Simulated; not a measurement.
Clean, relaxed (100) surface of IrO$_{2}$, space group P4_2/mnm (No. 136) (top face towards +c; atoms held fixed, by place in the list: 1, 2, 3, 4):

```xyz
9
Lattice="3.1536 0.0000 0.0000 0.0000 4.4715 0.0000 0.0000 0.0000 23.1815" Properties=species:S:1:pos:R:3 pbc="T T T"
O     1.5768    0.8550    8.5000
Ir    0.0000    0.0000    9.3550
O     1.5768    3.6165   10.2101
O     0.0000    1.3807   10.7357
Ir    1.5768    2.2561   11.5967
O     0.0000    3.1862   12.4077
O     1.5768    0.9521   13.0386
Ir    0.0000    0.0302   13.8689
O     1.5768    3.9064   14.8209
```

Method: DFT PBEsol, scalar-relativistic, plane waves, PAW. Cutoff 420 eV; k points 9×7×1 on the computed 9-atom cell (Γ-centred); Gaussian smearing, width 0.10 eV; no spin polarisation. The cell repeats along c with a dipole correction in the vacuum.

B (atom) is put at the top (O) at (0.50, 0.87) site, one adsorbate per 14.1 Å², and relaxed. The adsorption energy is E(slab + adsorbate) − E(slab) − E(free adsorbate, spin-polarised where open-shell). Heights count from the highest slab atom after relaxation. Bonded neighbours lie within 1.25 times the sum of covalent radii (1.35 for H) and, on that scale, within 12 % of the closest. With the adsorbate the cell is lengthened along c to keep the vacuum.

Q: How strongly does it bind, and where does its anchoring atom end?

A: -6.41 eV; at (0.50, 0.10), 3 bonded neighbours (Ir and O).

Q: How high does its anchoring atom sit over the highest slab atom, and what is the shortest contact with the surface?

A: 0.20 Å; B–O 1.34 Å.

Q: The clean face has a work function of 6.10 eV. How does the adsorbate change it?

A: By -1.42 eV.

Each end is the local minimum or symmetric point that its start leads to. The slab is only 6.2 Å thick, so the energies aren't converged with thickness.

Spin polarisation was left out, and a magnetic state may lie lower.

Wall times, where recorded: PBEsol cell relaxation (6 atoms), 52 s on 2 threads; PBEsol single point, 2.8 min on one thread; PBEsol relaxation (4 runs, 9 to 10 atoms), 2.5 to 7.5 min each on 2 threads. They ran on Arm Neoverse V2 or Intel Xeon Platinum 8259CL (Skylake/Cascade Lake), where recorded. Launch command of the longest: `dft run input.yaml --threads 2 --pin off --max-ram 5120MiB --backend cpu --events-out ev --progress --plain --runs-dir out`. The times give a sense of scale, and aren't a controlled comparison. Some hosts were shared with other jobs. The program was a development build.
